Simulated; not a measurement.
**TlBiS2 under changes of volume**

One of the cells (26.587 Å³/atom); the others are scaled copies at fixed shape and fractional positions:

```
Bi Tl S
1.0
     2.05205    1.18475    7.29067
    -2.05205    1.18475    7.29067
     0.00000   -2.36950    7.29067
Bi Tl S
1 1 2
Cartesian
  0.0000 0.0000 0.0000
  0.0000 0.0000 10.9360
  0.0000 0.0000 16.1328
  0.0000 0.0000 5.7392
```

| Quantity | Value |
| --- | --- |
| Program | unnamed code |
| Functional | PBE |
| Potentials or basis | built-in PAW |
| Cutoff | 420 eV (not typed: the program's choice for these potentials) |
| k mesh | 8 × 8 × 8 |
| Occupations | fermi-dirac, width 0.05 eV |
| Spin | no spin polarisation |

```tsv
volume (Å³/atom)	energy over the lowest point (meV/atom)	pressure (GPa)	gap on the mesh (eV)	largest force (eV/Å)
24.992	51.42	6.6	0.20	0.438
25.524	32.17	5.0	0.25	0.323
26.056	17.87	3.6	0.30	0.215
26.587	8.03	2.3	0.35	0.115
27.119	?	?	?	?
27.651	0.00	0.2	0.43	0.064
28.183	1.06	-0.8	0.47	0.145
```

Task: What does the run at 27.119 Å³/atom give?

Result: Energy over the lowest point 2.20 meV/atom; pressure 1.2 GPa; gap on the mesh 0.39 eV; largest force 0.022 eV/Å.

Worked out: A Birch-Murnaghan fit of order 3 (a polynomial in V^(-2/3)) to the other rows has its minimum at 27.74 Å³/atom with B0 = V·E''(V) = 51 GPa and B' = 4.3 at fixed shape and positions, which overstates the stiffness. It gives 2.20 meV/atom at 27.119 Å³/atom, against the run's 2.20, and -dE/dV = 1.2 GPa, against 1.2. A straight line through the other rows of the gap, of slope 2.24 eV per unit of ln V (its deformation potential), gives 0.39 eV, against the run's 0.39.

Energies are extrapolated to zero smearing.

Caveats: spin-orbit coupling is left out, which as a rule narrows the gap of such compounds by several tenths of an eV.

A mesh can miss the band edges.

Run times: 7 timed runs behind this (PBE single point; inputs of 4 atoms) took 4 to 6 s of wall time each (median 4.3 s), on 2 threads of Arm Neoverse V1. Launch command: `dft run input.yaml --threads 2 --pin off --max-ram 5120MiB --backend cpu --events-out ev --progress --plain --runs-dir out`. The hosts were shared with other jobs. The program was a development build.
